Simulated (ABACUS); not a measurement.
# Au (Fm-3m) in ABACUS: equation of state, part 2 of 2

ABACUS 3.10.1. The steps go on from the part before.

## (3) Equation of state, PBE, 16.18 Å³/atom (volume scaled by 0.96)

File INPUT:

```
INPUT_PARAMETERS
suffix              Au
calculation         scf
basis_type          pw
pseudo_dir          ./
symmetry            1
dft_functional      pbe
ecutwfc             76
pseudo_rcut         10
nspin               1
nbands              14
ks_solver           dav
smearing_method     fd
smearing_sigma      0.00367493
scf_thr             1e-08
scf_nmax            100
mixing_type         broyden
mixing_beta         0.7
cal_force           1
cal_stress          1
kpar                4
```

File STRU:

```
ATOMIC_SPECIES
Au 196.9666 Au.upf

LATTICE_CONSTANT
1.8897261246

LATTICE_VECTORS
0.0000000000 2.0074966285 2.0074966285
2.0074966285 0.0000000000 2.0074966285
2.0074966285 2.0074966285 0.0000000000

ATOMIC_POSITIONS
Direct

Au
0.0
1
0.0000000000 0.0000000000 0.0000000000 1 1 1
```

File KPT:

```
K_POINTS
0
Gamma
11 11 11 0 0 0
```

Potentials or basis: PseudoDojo NC SR 0.4.1 PBE standard, plane waves.

Started as:

```console
> OMP_NUM_THREADS=1 mpirun -np 4 abacus > log
```

It converged, with:

```yaml
Free_energy: -4032.6333 eV
Pressure: 19.5 GPa
Band_gap_on_the_k_mesh: none (metal or under the smearing width)
```

## (4) Equation of state, PBE, 16.52 Å³/atom (volume scaled by 0.98)

INPUT is that of step 3.

File STRU:

```
ATOMIC_SPECIES
Au 196.9666 Au.upf

LATTICE_CONSTANT
1.8897261246

LATTICE_VECTORS
0.0000000000 2.0213418704 2.0213418704
2.0213418704 0.0000000000 2.0213418704
2.0213418704 2.0213418704 0.0000000000

ATOMIC_POSITIONS
Direct

Au
0.0
1
0.0000000000 0.0000000000 0.0000000000 1 1 1
```

KPT is that of step 3.

Started as:

```console
> OMP_NUM_THREADS=1 mpirun -np 4 abacus > log
```

The run converged. Its results:

- Free energy: -4032.6690 eV
- Pressure: 14.6 GPa
- Band gap on the k mesh: none (metal or under the smearing width)

## (5) Equation of state, PBE, 16.85 Å³/atom

INPUT is that of step 4.

File STRU:

```
ATOMIC_SPECIES
Au 196.9666 Au.upf

LATTICE_CONSTANT
1.8897261246

LATTICE_VECTORS
0.0000000000 2.0350000000 2.0350000000
2.0350000000 0.0000000000 2.0350000000
2.0350000000 2.0350000000 0.0000000000

ATOMIC_POSITIONS
Direct

Au
0.0
1
0.0000000000 0.0000000000 0.0000000000 1 1 1
```

KPT is that of step 4.

Potentials or basis: PseudoDojo NC SR 0.4.1 PBE standard, plane waves.

Started as:

```console
> OMP_NUM_THREADS=1 mpirun -np 4 abacus > log
```

running log:

```text
ABACUS v3.10.1

               Atomic-orbital Based Ab-initio Computation at UStc

 ------------------------------------------------------------------------------------

 READING GENERAL INFORMATION
                           global_out_dir = OUT.Au/
                           global_in_card = INPUT
                               pseudo_dir = ./
                              orbital_dir =
                                    DSIZE = 4
                                    GSIZE = 1

 READING UNITCELL INFORMATION
                                    ntype = 1
                  lattice constant (Bohr) = 1.88973
              lattice constant (Angstrom) = 1

 READING ATOM TYPE 1
                               atom label = Au
                      L=0, number of zeta = 1
                      L=1, number of zeta = 1
                      L=2, number of zeta = 1
             number of atom for this type = 1

                        TOTAL ATOM NUMBER = 1
DIRECT COORDINATES
    atom                   x                   y                   z     mag                  vx                  vy                  vz
taud_Au1            0.0000000000        0.0000000000        0.0000000000  0.0000        0.0000000000        0.0000000000        0.0000000000

                          Volume (Bohr^3) = 113.742
                             Volume (A^3) = 16.8548

[... 286 lines left out ...]
----------------------------------------------------------

 charge density convergence is achieved
 final etot is -4032.6951742 eV
 EFERMI = 21.027701974 eV

 STATE ENERGY(eV) AND OCCUPATIONS    NSPIN == 1
 1/14 kpoint (Cartesian) = 0.0000 0.0000 0.0000 (1243 pws)
       1       -84.6455     0.00150263
       2       -35.8970     0.00150263
       3       -35.8970     0.00150263
       4       -35.8970     0.00150263
       5        11.0151     0.00150263
       6        16.2563     0.00150263
       7        16.2563     0.00150263
       8        16.2563     0.00150263
       9        17.8043     0.00150263
      10        17.8043     0.00150263
      11        35.4712        0.00000
      12        39.5256        0.00000
      13        39.5256        0.00000
      14        39.5256        0.00000
[... 66 lines left out ...]
       1       -84.6333      0.0120210
       2       -36.1200      0.0120210
       3       -35.9310      0.0120210
       4       -35.9310      0.0120210
       5        13.5835      0.0120210
       6        16.2332      0.0120210
       7        16.2332      0.0120210
       8        18.9780      0.0120210
       9        18.9780      0.0120210
      10        19.4964      0.0120210
      11        24.7452    6.16433e-35
      12        35.0042        0.00000
      13        38.3515        0.00000
      14        38.3515        0.00000

[... levels at 8 further k points ...]

------------------------------------------------------------------------------------------
 TOTAL-FORCE (eV/Angstrom)
------------------------------------------------------------------------------------------
                       Au1         0.0000000000         0.0000000000         0.0000000000
------------------------------------------------------------------------------------------

----------------------------------------------------------------
 TOTAL-STRESS (KBAR)
----------------------------------------------------------------
       103.9674675787        -0.0000000000         0.0000000000
         0.0000000000       103.9674675787        -0.0000000000
         0.0000000000        -0.0000000000       103.9674675787
----------------------------------------------------------------
 TOTAL-PRESSURE: 103.967468 KBAR

 --------------------------------------------
 !FINAL_ETOT_IS -4032.6951742047735934 eV
 --------------------------------------------
```

stdout:

```text
ABACUS v3.10.1

               Atomic-orbital Based Ab-initio Computation at UStc                    ,Total thread number: 4,Local thread limit: 96

%%%%%%%%%%%%%%%%%%%%%%%%%%%%%%%%%%%%%%%%%%%%%%%%%%%%%%%%%%%%%%%%%%%%%%%%%%%%%%%%%%%%%%%%%%%%%%%%%%%%%%%%%
[... 32 lines left out ...]
 TOTAL-STRESS (KBAR)
----------------------------------------------------------------
       103.9674675787        -0.0000000000         0.0000000000
         0.0000000000       103.9674675787        -0.0000000000
         0.0000000000        -0.0000000000       103.9674675787
----------------------------------------------------------------
 TOTAL-PRESSURE: 103.967468 KBAR
```

Results:

```
Free energy            : -4032.6952 eV
Pressure               : 10.4 GPa
Band gap on the k mesh : none (metal or under the smearing width)
```

## (6) Equation of state, PBE, 17.19 Å³/atom (volume scaled by 1.02)

INPUT is that of step 5.

File STRU:

```
ATOMIC_SPECIES
Au 196.9666 Au.upf

LATTICE_CONSTANT
1.8897261246

LATTICE_VECTORS
0.0000000000 2.0484772140 2.0484772140
2.0484772140 0.0000000000 2.0484772140
2.0484772140 2.0484772140 0.0000000000

ATOMIC_POSITIONS
Direct

Au
0.0
1
0.0000000000 0.0000000000 0.0000000000 1 1 1
```

KPT is that of step 5.

Potentials or basis: PseudoDojo NC SR 0.4.1 PBE standard, plane waves.

Started as:

```console
> OMP_NUM_THREADS=1 mpirun -np 4 abacus > log
```

The run converged. Its results:

* Free energy: -4032.7129 eV
* Pressure: 6.6 GPa
* Band gap on the k mesh: none (metal or under the smearing width)

## (7) Equation of state, PBE, 17.53 Å³/atom (volume scaled by 1.04)

INPUT is that of step 6.

File STRU:

```
ATOMIC_SPECIES
Au 196.9666 Au.upf

LATTICE_CONSTANT
1.8897261246

LATTICE_VECTORS
0.0000000000 2.0617793868 2.0617793868
2.0617793868 0.0000000000 2.0617793868
2.0617793868 2.0617793868 0.0000000000

ATOMIC_POSITIONS
Direct

Au
0.0
1
0.0000000000 0.0000000000 0.0000000000 1 1 1
```

KPT is that of step 6.

Started as:

```console
> OMP_NUM_THREADS=1 mpirun -np 4 abacus > log
```

Results (log left out):

- Free energy: -4032.7233 eV
- Pressure: 3.3 GPa
- Band gap on the k mesh: none (metal or under the smearing width)

## (8) Equation of state, PBE, 17.87 Å³/atom (volume scaled by 1.06)

INPUT is that of step 7.

File STRU:

```
ATOMIC_SPECIES
Au 196.9666 Au.upf

LATTICE_CONSTANT
1.8897261246

LATTICE_VECTORS
0.0000000000 2.0749120936 2.0749120936
2.0749120936 0.0000000000 2.0749120936
2.0749120936 2.0749120936 0.0000000000

ATOMIC_POSITIONS
Direct

Au
0.0
1
0.0000000000 0.0000000000 0.0000000000 1 1 1
```

KPT is that of step 7.

Started as:

```console
> OMP_NUM_THREADS=1 mpirun -np 4 abacus > log
```

The run converged. Its results:

```
Free energy            : -4032.7271 eV
Pressure               : 0.4 GPa
Band gap on the k mesh : none (metal or under the smearing width)
```

## (9) Equation of state, PBE

Potentials or basis: PseudoDojo NC SR 0.4.1 PBE standard, plane waves.

This step only gathers the single runs of the series.

What came out:

```yaml
Equilibrium_volume: "17.91 Å³/atom (rough: see the caveat)"
Bulk_modulus: 143 GPa (rough)
```

Energy against volume, from the lowest point:
```tsv
volume (Å³/atom)	energy (meV/atom)
15.843	140.36
16.181	93.81
16.518	58.09
16.855	31.91
17.192	14.16
17.529	3.81
17.866	0.00
```

Caveat: the minimum lies near or beyond the end of the volumes run. Spin-orbit coupling is left out, which matters for the levels of Au.
